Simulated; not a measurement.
## Optical constants of TiAl$_{2}$

Method: DFT PBE, scalar-relativistic, plane waves, PAW. Plane waves to 420 eV; Γ-centred k mesh 10×10×10; Fermi-Dirac smearing of 0.15 eV. No spin polarisation.

The cell, relaxed at this level:
```
CELL_PARAMETERS angstrom
1.96961 -6.08092 0.00000
1.96961 6.08092 0.00000
0.00000 0.00000 4.00393
ATOMIC_POSITIONS crystal
Ti 0.65610 0.34390 0.00000
Ti 0.34390 0.65610 0.00000
Al 0.00000 0.00000 0.00000
Al 0.82710 0.17290 0.50000
Al 0.17290 0.82710 0.50000
Al 0.50000 0.50000 0.50000
```

In a metal these results depend on the k mesh and the smearing.

Independent-particle response (no local fields, no excitons) on a 16×16×14 mesh, broadened by 0.1 eV; the Drude term is undamped and its weight carries the smearing above, which sets much of it in a semimetal. The run couldn't bound its error over part or most of this range, so small peaks and near ties are unsure. Light polarised along z. ε₁ lacks the small share of bands above those solved.

(1) Tabulate ε₁ and ε₂ against photon energy.

(2) Where is the highest local maximum of ε₂ between 0.3 and 10 eV?

## Answers

(1)
| E (eV) | ε₁ | ε₂ |
| --- | --- | --- |
| 0.1 | -965.59 | 80.72 |
| 0.5 | -4.71 | 57.32 |
| 0.9 | -16.52 | 45.33 |
| 1.3 | 1.22 | 18.29 |
| 1.7 | 11.66 | 24.07 |
| 2.1 | 2.71 | 27.11 |
| 2.5 | -0.66 | 20.10 |
| 2.9 | -0.73 | 16.98 |
| 3.3 | -0.20 | 13.87 |
| 3.7 | 0.74 | 13.04 |
| 4.1 | 0.53 | 14.68 |
| 4.5 | 0.36 | 15.17 |
| 4.9 | -4.01 | 14.29 |
| 5.3 | -4.43 | 13.95 |
| 5.7 | -8.36 | 11.29 |
| 6.1 | -7.49 | 9.19 |
| 6.5 | -7.76 | 6.60 |
| 6.9 | -7.92 | 4.04 |
| 7.3 | -6.39 | 2.71 |
| 7.7 | -5.36 | 2.00 |
| 8.1 | -4.57 | 1.49 |
| 8.5 | -3.88 | 1.22 |
| 8.9 | -3.31 | 1.00 |
| 9.3 | -2.97 | 0.79 |
| 9.7 | -2.56 | 0.62 |
| 10.1 | -2.21 | 0.49 |

(2) At 0.7 eV, where ε₂ = 60.1.

Cost: 1 run of about 14 core-minutes, on Intel Xeon Platinum 8488C (Sapphire Rapids) (shared hosts).